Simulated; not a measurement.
Input and command of a calculation (plane waves; scalar-relativistic PAW potentials unless the input names others):

```yaml
crystal:
  lattice:
    - [4.4755467803, 0.0, 0.0]
    - [0.0, 4.4755467803, 0.0]
    - [0.0, 0.0, 4.4755467803]
  atoms:
    - { symbol: ALx, position: [0.0, 0.0, 0.0] }
    - { symbol: Ga, position: [0.5, 0.5, 0.0] }
    - { symbol: Ga, position: [0.5, 0.0, 0.5] }
    - { symbol: Ga, position: [0.0, 0.5, 0.5] }
    - { symbol: "N", position: [0.7550207529, 0.7550207529, 0.2449792471] }
    - { symbol: "N", position: [0.7550207529, 0.2449792471, 0.7550207529] }
    - { symbol: "N", position: [0.2449792471, 0.7550207529, 0.7550207529] }
    - { symbol: "N", position: [0.2449792471, 0.2449792471, 0.2449792471] }
basis:
  ecutwfc: 420
kpoints:
  mp_grid: { grid: [6, 6, 6] }
hamiltonian:
  xc: pbesol
scf:
  occupations: { method: gaussian, width: 0.02 }
  max_iter: 50
output:
  forces: true
  eigenvalues: true
  stress: true
```

```bash
dft run input.yaml --threads 2 --pin off --max-ram 5120MiB --backend cpu --events-out ev --progress --plain --runs-dir out
```

Will this input run?

The program refuses it, because of an unknown element (crystal.atoms[0].symbol: "Al" → "ALx"). With the sound run's settings it is accepted.

Abridged log:
```
Error: YAML parse error: error: line 7 column 17: `ALx` is not an element symbol (H … Og, case-exact)
 --> <input>:7:17
  |
5 |     - [0.0, 0.0, 4.4755467803]
6 |   atoms:
7 |     - { symbol: ALx, position: [0.0, 0.0, 0.0] }
  |                 ^ `ALx` is not an element symbol (H … Og, case-exact)
8 |     - { symbol: Ga, position: [0.5, 0.5, 0.0] }
9 |     - { symbol: Ga, position: [0.5, 0.0, 0.5] }
  |
```